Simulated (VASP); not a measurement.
Wanted: the native input for a VASP 6.6.1 run.

| Quantity | Value |
| --- | --- |
| Task | relaxation of cell and atoms |
| Functional | LAK |
| Potentials or basis | VASP PAW PBE potentials, release 64 (Ga_d, P) |
| Cutoff | 600 eV |
| k mesh | 8 × 8 × 4 |
| Occupations | fermi-dirac, width 0.05 eV |
| Spin | no spin polarisation |
| Further INCAR settings | ALGO = Normal; EDIFF = 1e-06; IBRION = 2; EDIFFG = -0.02; NSW = 60; ISIF = 3 |

The structure of GaP lies in POSCAR:

```
GaP
1.0
    3.8417188846      0.0000000000      0.0000000000
   -1.9208594423      3.3270261483      0.0000000000
    0.0000000000      0.0000000000      6.3329327300
Ga P
2 2
Direct
    0.3333333333      0.6666666667      0.0000544900
    0.6666666667      0.3333333333      0.5000544900
    0.3333333333      0.6666666667      0.3739455100
    0.6666666667      0.3333333333      0.8739455100
```

Measurements of this composition are mostly on another form, of space group No. 216.

These files were run (other wordings do the same):

INCAR

```
SYSTEM = GaP
PREC = Accurate
ENCUT = 600
EDIFF = 1E-6
ISMEAR = -1
SIGMA = 0.05
LREAL = .False.
LASPH = .True.
NELM = 80
ALGO = Normal
ISIF = 3
LWAVE = .False.
LCHARG = .False.
METAGGA = LAK
LMIXTAU = .True.
IBRION = 2
NSW = 60
EDIFFG = -0.02
```

KPOINTS

```
regular mesh
0
Gamma
  8 8 4
  0 0 0
```

Potentials or basis: VASP PAW PBE potentials, release 64 (Ga_d, P).

The run is started by

```sh
$ cat potpaw_PBE.64/Ga_d/POTCAR potpaw_PBE.64/P/POTCAR > POTCAR
$ mpirun -np 1 vasp_std > vasp.out
```

Results of the run:

```
Relaxed volume                         : 20.98 Å³/atom
Relaxed cell                           : a = 3.888 Å, b = 3.888 Å, c = 6.411 Å, α = 90.00°, β = 90.00°, γ = 120.00°
Space group after relaxing (to 0.05 Å) : P6_3mc (No. 186)
Energy gained by relaxing              : 7.5 meV/atom
Ionic steps                            : 6
Pressure after relaxing                : 0.0 GPa
Band gap on the k mesh                 : 2.09 eV, direct
```

Caveat: the PAW data sets were made with another functional, which shifts forces and pressure a little.

It took 13 min on 1 thread of Intel(R) Xeon(R) Platinum 8488C (Sapphire Rapids), on a shared host, peak memory 0.28 GiB.
